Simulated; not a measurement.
**NbRu3: biaxial strain in the a-b plane**

The task here is to estimate one member of a computed series from the others.

Method: DFT PBEsol, scalar-relativistic, plane waves, PAW.

2 further runs of the same task are left out: 2 set aside as unsound or not needed.

### The system as given

It takes space group Pm-3m (No. 221, cubic). Conventional cell: a = 3.851 Å, b = 3.851 Å, c = 3.851 Å, α = 90.00°, β = 90.00°, γ = 90.00°. Nb (site symmetry m-3m) is surrounded by 12 Ru at 2.72 Å. Around Ru (site symmetry 4/mmm) lie 4 Nb at 2.72 Å and 8 Ru at 2.72 Å.

As a file:

```
Nb Ru
1.0
     3.85113    0.00000    0.00000
     0.00000    3.85113    0.00000
     0.00000    0.00000    3.85113
Nb Ru
1 3
Direct
  0.00000 0.00000 0.00000
  0.00000 0.50000 0.50000
  0.50000 0.00000 0.50000
  0.50000 0.50000 0.00000
```

It is the result of an earlier relaxation at this level (volume 14.28 Å³/atom; gap on the mesh: none (metal)).

The unstrained cell was computed beforehand with the same settings: E(σ→0) = -21945.4592 eV for 4 atoms, gap none (metal).

The first run:

The input, input.yaml:

```yaml
crystal:
  lattice:
    - [3.7741050294, 0.0, 0.0]
    - [0.0, 3.7741050294, 0.0]
    - [0.0, 0.0, 3.897341112]
  atoms:
    - { symbol: Nb, position: [0.0, 0.0, 0.0] }
    - { symbol: Ru, position: [0.0, 0.5, 0.5] }
    - { symbol: Ru, position: [0.5, 0.0, 0.5] }
    - { symbol: Ru, position: [0.5, 0.5, 0.0] }
basis:
  ecutwfc: 420
kpoints:
  mp_grid: { grid: [14, 14, 14] }
hamiltonian:
  xc: pbesol
scf:
  occupations: { method: gaussian, width: 0.1 }
output:
  forces: true
  stress: true
  eigenvalues: true
relax:
  adjacent_minimum: "off"
  f_tol: 0.008
  max_steps: 40
  cell: { stress_tol: 0.015, fix: [a, b, gamma] }
```

On the command line:

```bash
dft run input.yaml --threads 1 --pin off --max-ram 2560MiB --backend cpu --events-out ev --progress --plain --runs-dir out
```

Steps of the session up to this table: The cell strained by -2.0 %; Strain +2.0 %; The cell strained by -4.0 %; At +4.0 %; Strain -6.0 %; At +6.0 %.

One of the session's tables, all rows but one given; the rest of the session is left out.

Lengths are those of the vectors of the cell that was run; stresses in GPa:

```
strain (%)  ΔE (meV/atom)  a (Å)  b (Å)  c (Å)
      -6.0          146.5  3.620  3.620  4.134
      -4.0           61.6  3.697  3.697  4.040
      -2.0              ?      ?      ?      ?
      +0.0            0.0  3.851  3.851  3.851
      +2.0           13.1  3.928  3.928  3.768
      +4.0           48.8  4.005  4.005  3.678
      +6.0          100.4  4.082  4.082  3.591
```

Q: Estimate the row for strain (%) = -2.0 from the others.

Worked estimate for «ΔE (meV/atom)». A straight line through the neighbours (-4.0, 61.6) and (0.0, 0.0) gives 61.6 + (0.0 − 61.6) × (-2.0 + 4.0) / (0.0 + 4.0) = 30.8; a parabola fitted to 4 rows on both sides gives 14.5.

As computed: ΔE (meV/atom): 15.2; a (Å): 3.774; b (Å): 3.774; c (Å): 3.939. In «ΔE (meV/atom)» the line misses by +15.6 and the parabola by -0.7.

ΔE is over the unstrained cell. Stress in GPa, positive in compression, on the Cartesian axes of the input. 

Wall-clock times with 4 atoms in the input: PBEsol single point, 12 s; PBEsol cell relaxation (7 runs), 43 s to 4 min each. They ran on one thread of Arm Neoverse V1 or Arm Neoverse V2. This isn't a like-for-like benchmark. The hosts were shared with other jobs. The program was a development build.
